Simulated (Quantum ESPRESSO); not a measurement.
Crystal: SiC (Moissanite).

```
CELL_PARAMETERS angstrom
3.07600 0.00000 0.00000
-1.53800 2.66389 0.00000
0.00000 0.00000 5.04800
ATOMIC_POSITIONS crystal
Si 0.66667 0.33333 0.50000
Si 0.33333 0.66667 0.00000
C 0.66667 0.33333 0.88500
C 0.33333 0.66667 0.38500
```

Base run:

- Program: Quantum ESPRESSO 7.5
- Functional: r2SCAN0
- Potentials or basis: SG15 PBE 1.2
- Cutoff: 1197 eV
- Density cutoff: 4789 eV
- k mesh: 6 × 6 × 3
- Occupations: fixed
- Spin: no spin polarisation

Its results: band gap on the k mesh 4.14 eV, indirect (least direct gap 6.19 eV).

Q: The run is repeated on the same cell with these changes: functional from r2SCAN0 to PBE0. What comes out?

A: Band gap on the k mesh 3.93 eV, indirect (least direct gap 5.91 eV).

Caveats: an odd mesh through Γ misses points on the zone boundary, where band edges often lie.

Wall-clock times with 4 atoms in the input: PBE0 single point, 7.3 min on 2 MPI ranks of Arm Neoverse V1; r2SCAN0 single point, 53 min on 2 MPI ranks of Arm Neoverse N1. This isn't a like-for-like benchmark. The hosts were shared, so the times are rough.
